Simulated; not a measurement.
Here is a calculation.

Contents of input.yaml:

```yaml
crystal:
  lattice:
    - [0.0, 2.8385, 2.8385]
    - [2.8385, 0.0, 2.8385]
    - [2.8385, 2.8385, 0.0]
  atoms:
    - { symbol: Yb, position: [0.5, 0.5, 0.5], spin: 1.0 }
    - { symbol: S, position: [0.0, 0.0, 0.0] }
hamiltonian:
  xc: pbe
  pseudopotentials: { kind: paw }
magnetization:
  spin_polarized: true
kpoints:
  mp_grid: { grid: [8, 8, 8] }
scf:
  occupations: { method: gaussian, width: 0.027 }
output:
  forces: true
  stress: true
  eigenvalues: true
```

Potentials or basis: built-in PAW.

Command:

```sh
$ dft run input.yaml --threads 2 --pin off --max-ram 5632MiB --backend cpu --events-out ev --progress --plain --runs-dir out
```

(1) What does it give for the net moment?

(2) What does it give for the band gap on the k mesh?

## Answers

(1) 0.00 μB per cell.

(2) none (metal or under the smearing width).

Caveat: spin-orbit coupling is left out, which moves the levels of the heavy elements; without U or exact exchange the f levels are misplaced, which can close gaps and shift moments and volumes; the starting moments weren't kept.

Time and hardware: the PBE single point behind this (2 atoms in its input) needed 3.2 s of wall time on 2 threads of Arm Neoverse V1, with a peak memory of 0.33 GiB. The host was shared with other jobs. The program was a development build.
